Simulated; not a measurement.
# TiO2 (I4_1/amd): scan of the energy under strain, by script

What does a strain cost in TiO2 (I4_1/amd)? Aim: a scan of the energy under strain, for TiO2 (I4_1/amd), run from a script.

All numbers are computed with an electronic-structure code through its Python package. Level of theory: DFT PBE+D3(BJ) with three-body term, plane waves, PAW.

### Step 1. Starting point

Symmetry: I4_1/amd, No. 141, tetragonal system. The conventional cell has a = 3.784 Å, b = 3.784 Å, c = 9.515 Å, α = 90.00°, β = 90.00°, γ = 90.00°. Ti (site symmetry -4m2) is surrounded by 6 O at 1.93 to 1.98 Å. O (site symmetry 2mm) is surrounded by 3 Ti at 1.93 to 1.98 Å.

No structure file is read: the coordinates are typed or built in the script.

### Step 2. The code

Contents of strain.py:

```python
"""A shear strain scan of TiO2."""

import logging
import sys
import warnings

import dft as az
import numpy as np

logging.basicConfig(stream=sys.stdout, format="%(levelname)s %(message)s")
log = logging.getLogger("dft_job")
log.setLevel(logging.INFO)

vectors0 = np.array([
    [-1.8921, 1.8921, 4.7573],
    [1.8921, -1.8921, 4.7573],
    [1.8921, 1.8921, -4.7573],
])
sites = [
    ("Ti", (0.0, 0.0, 0.0)),
    ("Ti", (0.75, 0.25, 0.5)),
    ("O", (0.2081, 0.2081, 0.0)),
    ("O", (0.9581, 0.4581, 0.5)),
    ("O", (0.5419, 0.0419, 0.5)),
    ("O", (0.7919, 0.7919, 0.0)),
]


def make_crystal(cell):
    crystal = az.Crystal(lattice=az.Lattice.of(cell))
    for symbol, position in sites:
        crystal = crystal.atom(symbol, position)
    return crystal


def main() -> None:
    warnings.simplefilter("ignore", az.DeckWarning)

    # clamped ions: the fractional positions stay as typed
    values = np.linspace(-0.02, 0.02, 5)
    energies = []
    for d in values:
        strain = np.array([[0, d / 2, 0], [d / 2, 0, 0], [0, 0, 0]])
        cell = vectors0 @ (np.eye(3) + strain)
        model = (
            make_crystal(cell).calculation()
            .functional("pbe", dispersion="d3bjatm")
            .pseudopotentials("paw")
            .basis(19 * az.Ha)
            .occupations("gaussian", width=0.05)
            .kpoints(8, 8, 8)
            .stress()
        )
        summary = model.run(threads=1).report
        energies.append(summary["free_energy_ev"] / len(sites))
        s = summary["stress_gpa"]
        log.info(f"d = {d:+.4f}  stress xx yy zz xy (GPa, compression positive): {s[0][0]:8.3f} {s[1][1]:8.3f} {s[2][2]:8.3f} {s[0][1]:8.3f}")
    energies = np.array(energies)

    for value, e in zip(values, energies):
        log.info(f"strain {value:7.3f}   E - Emin = {1000 * (e - energies.min()):9.3f} meV/atom")
    np.savetxt("strain.csv", np.column_stack([values, energies]), fmt="%.6f", delimiter=",", header="strain,energy_eV_per_atom")
    curvature = 2 * np.polyfit(values, energies, 3)[1]
    volume = abs(np.linalg.det(vectors0)) / len(sites)
    log.info(f"d2E/dd2 over the volume: {curvature / volume * 160.21766:.1f} GPa")


if __name__ == "__main__":
    main()
```

### Step 3. The calls as engine input

The package turns the script's settings into the engine's input (first run):

```yaml
crystal:
  lattice:
    - [-1.9110209999999999, 1.9110209999999999, 4.7573]
    - [1.9110209999999999, -1.9110209999999999, 4.7573]
    - [1.873179, 1.873179, -4.7573]
  atoms:
    - { symbol: Ti, position: [0.0, 0.0, 0.0] }
    - { symbol: Ti, position: [0.75, 0.25, 0.5] }
    - { symbol: O, position: [0.2081, 0.2081, 0.0] }
    - { symbol: O, position: [0.9581, 0.4581, 0.5] }
    - { symbol: O, position: [0.5419, 0.0419, 0.5] }
    - { symbol: O, position: [0.7919, 0.7919, 0.0] }
basis:
  ecutwfc: 517.016338673772
kpoints:
  mp_grid:
    grid: [8, 8, 8]
hamiltonian:
  xc: pbe
  dispersion: d3bjatm
  pseudopotentials:
    kind: paw
scf:
  occupations:
    method: gaussian
    width: 0.05
output:
  stress: true
```

### Step 4. Running it

Run with:

```sh
> python strain.py
```

**Question.** How much energy does this shear strain cost, and what curvature follows?

The runs gave:

```
                  quantity          value
curvature under the strain       60.4 GPa
             runs compared              5
           range of energy  0.86 meV/atom
      lowest point, strain          0.000
```

**Reading.** Against the unstrained cell the energy per atom changes by +0.86 meV at one end of the scan and +0.86 meV at the other, and its second derivative over the volume is 60.4 GPa. No spin polarisation was allowed. The curvature belongs to this strain pattern and to the cell's stress; it equals a single elastic constant only for simple patterns. The ions keep their fractional positions (clamped ions).

**Sources of the measured values.**

**Q: What are the cell and the bond lengths?**

A: Anatase is tetragonal, space group I4₁/amd, with compiled cell edges a = 3.7842 Å and c = 9.5146 Å [6]. A compiled EXAFS result, taken at the Ti K edge, puts the six nearest oxygens at an average of 1.97 Å from titanium [7]; the shell in fact consists of four shorter and two slightly longer bonds. The handbook density of 3.84 g/cm³ [8] is a little over 1% below what this cell implies for stoichiometric TiO₂. The density therefore suits a rough check only.

**Q: Where does direct optical absorption set in?**

A: Ellipsometry at 20 K on an undoped single crystal shows a sharp peak at 3.79 eV for light polarized perpendicular to c, with an Urbach tail below it, and a broader feature at 4.61 eV [5]. For light polarized along c the peak is at 4.13 eV [5]. The 3.79 and 4.13 eV peaks stay in place in a crystal n-doped to 2 × 10¹⁹ cm⁻³ [5]. The source reports strongly bound excitons in anatase [5], so the 3.79 eV peak is not the direct quasiparticle gap, which lies higher by roughly 0.2 eV. The smallest gap is indirect and lies below the peak.

**Q: Where are the Raman lines?**

A: In a commercial powder with crystallites of about 200 nm, excited at 514.5 nm, the Eg modes are at 143.0 (at 298 K), 197.8 and 638.4 cm⁻¹, and the lower B1g mode is at 394.8 cm⁻¹, all at room temperature and within ±0.6 cm⁻¹ [2]. A single position, 516.1 cm⁻¹, is given for both A1g and the upper B1g mode [2], so it cannot test the splitting between them.

**Q: How do the infrared modes respond to strain?**

A: Single-crystal values quoted from earlier work put the two transverse Eu modes at 262.0 and 435 cm⁻¹, and the A2u mode at 367 cm⁻¹ [9]. Epitaxial films on (110) NdGaO₃, stretched in the plane and compressed along c, have lower Eu frequencies at room temperature. In a 20 nm film strained by 1.67% along a and 1.44% along b, the lower mode is at 242.7 or 244.6 cm⁻¹, depending on polarization, and the upper one at 425.8 or 424.9 cm⁻¹ [9]. In films of 80 and 100 nm, with strains of 0.8% or less, the lower mode lies between 252.8 and 257.3 cm⁻¹ [9]. The source regards the shifts in these two films as equal within error, and argues from the small Eu shifts that a dramatic softening of the A2u mode is unlikely [9].

**Q: What is its thermochemistry at room temperature?**

A: Compiled values give an enthalpy of formation from the elements of −224.6 kcal/mol at 298.15 K [1], a standard entropy of 49.9 J/(mol K) at 298 K [3] and a heat capacity Cp of 55.3 J/(mol K) at 298.15 K [4]. The enthalpy is too coarse a test for the energy difference between anatase and rutile, which is only a few kJ/mol.

Sources

[1] a printed reference work, on thermochemical properties of inorganic elements and compounds
[2] "Contactless Temperature Sensing at the Microscale Based on Titanium Dioxide Raman Thermometry" (2021, doi:10.3390/bios11040102)
[3] a printed reference work, on thermochemistry of titanium hydride, halides, oxides, carbide, nitride
[4] a printed reference work, on heat capacities of inorganic compounds
[5] "Strongly bound excitons in anatase TiO2 single crystals and nanoparticles" (2016, arXiv:1601.01244)
[6] a printed reference work, on octahedral connectivity and titanium dioxide polymorph structures
[7] a printed reference work, on structure of silica sonogels and aerogels
[8] a printed reference work, on physical properties and thermochemistry of common oxides
[9] "No clear evidence of ferroelectric order in tensile-strained anatase-TiO2 thin films grown on (110) NdGaO3 substrates" (2016, arXiv:1602.02571)

Cost: 6 timed runs behind this (inputs of 6 atoms) took 8.2 to 61 s of wall time each (median 13 s), on one thread of Arm Neoverse V2. The hosts were shared with other jobs. The program was a development build.
